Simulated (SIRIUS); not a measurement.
Crystal: LiAg.

```
CELL_PARAMETERS angstrom
3.16800 0.00000 0.00000
0.00000 3.16800 0.00000
0.00000 0.00000 3.16800
ATOMIC_POSITIONS crystal
Ag 0.50000 0.50000 0.50000
Li 0.00000 0.00000 0.00000
```

| Property | Result |
| --- | --- |
| Program | SIRIUS 7.12.0 |
| Task | single point |
| Functional | PBE |
| Potentials or basis | all-electron FP-LAPW |
| Cutoff | 163 eV |
| Basis | apw+lo standard |
| k mesh | 8 × 8 × 8 |
| Occupations | fermi-dirac, width 0.05 eV |
| Spin | no spin polarisation |

On this cell: largest force zero by symmetry; band gap on the k mesh none (metal or under the smearing width).

The same run follows on a disturbed copy (atoms moved at random):

```
Ag Li
1.0
     3.16800    0.00000    0.00000
     0.00000    3.16800    0.00000
     0.00000    0.00000    3.16800
Ag Li
1 1
Cartesian
  1.5426 1.5921 1.5563
  0.0593 0.0257 0.0669
```

Question: What does the disturbed cell give?

Answer: The energy (extrapolated to zero smearing) moves by +11.6 meV/atom; largest force 0.338 eV/Å; band gap on the k mesh none (metal or under the smearing width).

Forces on the atoms (eV/Å):
```
Ag   0.244  0.043  0.230
Li  -0.243 -0.043 -0.229
```

Cost: of two timed runs behind this (PBE single point; inputs of 2 atoms), the shorter took 52 s of wall time and the longer 2.2 min, on one thread of Intel Xeon Platinum 8259CL (Skylake/Cascade Lake). The hosts were shared, so the times are rough.
